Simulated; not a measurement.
Input and command of a calculation (plane waves; scalar-relativistic PAW potentials unless the input names others):

```yaml
crystal:
  lattice:
    - [7.3632126558, 0.0, 0.0]
    - [0.0, 7.5043839256, 0.0]
    - [0.0, 0.0, 13.013077382]
  atoms:
    - { symbol: Rb, position: [0.5964967941, 0.8999649221, 0.5807292773] }
    - { symbol: Rb, position: [0.9035032059, 0.1000350779, 0.0807292773] }
    - { symbol: Rb, position: [0.4035032059, 0.3999649221, 0.9192707227] }
    - { symbol: Rb, position: [0.0964967941, 0.6000350779, 0.4192707227] }
    - { symbol: Rb, position: [0.3313051169, 0.1491172759, 0.2911033666] }
    - { symbol: Rb, position: [0.1686948831, 0.8508827241, 0.7911033666] }
    - { symbol: Rb, position: [0.6686948831, 0.6491172759, 0.2088966334] }
    - { symbol: Rb, position: [0.8313051169, 0.3508827241, 0.7088966334] }
    - { symbol: Sb, position: [0.0913248129, 0.0554327185, 0.5349719859] }
    - { symbol: Sb, position: [0.4086751871, 0.9445672815, 0.0349719859] }
    - { symbol: Sb, position: [0.9086751871, 0.5554327185, 0.9650280141] }
    - { symbol: Sb, position: [0.5913248129, 0.4445672815, 0.4650280141] }
    - { symbol: Sb, position: [0.830070792, 0.174453031, 0.3819260696] }
    - { symbol: Sb, position: [0.669929208, 0.825546969, 0.8819260696] }
    - { symbol: Sb, position: [0.169929208, 0.674453031, 0.1180739304] }
    - { symbol: Sb, position: [0.330070792, 0.325546969, 0.6180739304] }
basis:
  ecutwfc: "450 eV"
kpoints:
  mp_grid: { grid: [6, 6, 4] }
hamiltonian:
  xc: revpbe
scf:
  occupations: { method: gaussian, width: 0.02 }
  mixing: { preconditioner: kerker }
output:
  forces: true
  eigenvalues: true
  stress: true
```

```bash
dft run input.yaml --threads 4 --pin off --max-ram 10240MiB --backend cpu --events-out ev --progress --plain --runs-dir out
```

Abridged log:
```
Basis set: ecut = 450 eV, 15549 PW (Γ), exchange–correlation on 108×108×192 points (8 copies of the dense FFT grid, shifted against one another)
Bands: 116, of which v1, the nominal top of the filled ones, is band 96 counted from 1 (95 counted from 0)
Symmetry: 4 space group operations
k-points: 48 of 144 (time reversal used)
SCF iter   1: F=—  HF=-78109.872219 eV  |F-HF|=—  |Δ(HF+E_count)|=         —  Δρ=2.21e-3  dr2=3.34e-2  ethr=1.77e-3  ⟨swp⟩=7.5  Hψ=22609  notcnv=0  defer=164
SCF iter   2: F=—  HF=-78109.871745 eV  |F-HF|=—  |Δ(HF+E_count)|=   4.75e-4  Δρ=1.15e-3  dr2=1.17e-2  ethr=1.74e-5  ⟨swp⟩=2.5  Hψ=11395  notcnv=0  defer=645
SCF iter   3: F=—  HF=-78109.874809 eV  |F-HF|=—  |Δ(HF+E_count)|=   3.06e-3  Δρ=5.02e-4  dr2=3.50e-3  ethr=6.12e-6  ⟨swp⟩=2.4  Hψ=7218  notcnv=0  defer=405
automatic band count: iteration 3 solves 111 bands in place of 116: the levels show a gap, and the empty bands left out lie too high to hold charge; the band table lists the bands solved (type scf.n_extra_bands for more)
SCF iter   4: F=—  HF=-78109.875786 eV  |F-HF|=—  |Δ(HF+E_count)|=   9.77e-4  Δρ=1.92e-4  dr2=8.69e-4  ethr=1.82e-6  ⟨swp⟩=2.0  Hψ=6152  notcnv=0  defer=405
SCF iter   5: F=—  HF=-78109.876349 eV  |F-HF|=—  |Δ(HF+E_count)|=   5.63e-4  Δρ=7.64e-5  dr2=1.29e-4  ethr=4.53e-7  ⟨swp⟩=2.0  Hψ=7353  notcnv=0  defer=405
SCF iter   6: F=—  HF=-78109.876443 eV  |F-HF|=—  |Δ(HF+E_count)|=   9.35e-5  Δρ=4.18e-5  dr2=2.21e-5  ethr=6.70e-8  ⟨swp⟩=2.0  Hψ=7227  notcnv=0  defer=405
SCF iter   7: F=—  HF=-78109.876959 eV  |F-HF|=—  |Δ(HF+E_count)|=   5.16e-4  Δρ=1.48e-5  dr2=4.88e-6  ethr=1.15e-8  ⟨swp⟩=2.5  Hψ=9531  notcnv=0  defer=405
SCF iter   8: F=—  HF=-78109.876964 eV  |F-HF|=—  |Δ(HF+E_count)|=   4.98e-6  Δρ=6.83e-6  dr2=1.21e-6  ethr=2.54e-9  ⟨swp⟩=2.2  Hψ=8725  notcnv=0  defer=405
SCF iter   9: F=—  HF=-78109.876965 eV  |F-HF|=—  |Δ(HF+E_count)|=   1.30e-6  Δρ=3.29e-6  dr2=3.30e-7  ethr=6.31e-10  ⟨swp⟩=2.0  Hψ=7217  notcnv=0  defer=405
SCF iter  10: F=-78109.876966 eV  HF=-78109.876965 eV  |F-HF|=2.55e-8  |Δ(HF+E_count)|=   3.51e-7  Δρ=1.44e-6  dr2=5.37e-8  ethr=5.21e-11  ⟨swp⟩=12.8  Hψ=24066  notcnv=0
SCF 1 converged in 10 iterations: F = -78109.876966 eV  dr2 = 5.37e-8
SCF converged after 10 iterations
Free energy (F): -78109.876966 eV
Harris-Foulkes:  -78109.876965 eV  (|F-HF|=2.55e-8)
Internal energy: -78109.876966 eV  (E = F + TS)
E sigma→0 (E₀):  -78109.876966 eV
Fermi energy:    5.539048 eV
--- Forces (eV/Å), atoms counted from 1 ---
  atom   1  Rb    -0.00170551    -0.01703149     0.00576038
  atom   2  Rb     0.00170551     0.01703149     0.00576038
  atom   3  Rb     0.00170551    -0.01703149    -0.00576038
  atom   4  Rb    -0.00170551     0.01703149    -0.00576038
  atom   5  Rb     0.00287218    -0.00315069    -0.01337657
  atom   6  Rb    -0.00287218     0.00315069    -0.01337657
  atom   7  Rb    -0.00287218    -0.00315069     0.01337657
  atom   8  Rb     0.00287218     0.00315069     0.01337657
  atom   9  Sb    -0.00150364    -0.02123097     0.00490005
  atom  10  Sb     0.00150364     0.02123097     0.00490005
  atom  11  Sb     0.00150364    -0.02123097    -0.00490005
  atom  12  Sb    -0.00150364     0.02123097    -0.00490005
  atom  13  Sb    -0.00322239    -0.02230478    -0.03368549
  atom  14  Sb     0.00322239     0.02230478    -0.03368549
  atom  15  Sb     0.00322239    -0.02230478     0.03368549
  atom  16  Sb    -0.00322239     0.02230478     0.03368549
--- Stress (GPa, compression-positive) ---
        0.768849       0.000000       0.000000
        0.000000       0.696156       0.000000
        0.000000       0.000000       0.749155
  P = ⅓ Tr σ = 0.7381 GPa (7.381 kbar)
```

Apart from outputs, empty bands and the relaxation, which only the reference makes, the input differs from a reference run on usual settings in scf.mixing.preconditioner: not typed → "kerker"; basis.ecutwfc: 420 → "450 eV"; hamiltonian.xc: "pbe" → "revpbe". The reference, at the same geometry, ended its own course with pressure 0.00 GPa, largest force 0.005 eV/Å, gap on the mesh 0.54 eV. This run converged in 10 SCF iterations with a total energy on another zero, pressure 0.74 GPa, largest force 0.041 eV/Å, gap on the mesh 0.61 eV.

The run took 63 s on 4 threads of Intel(R) Xeon(R) 6975P-C (Granite Rapids) (shared host), peak memory 4.1 GiB.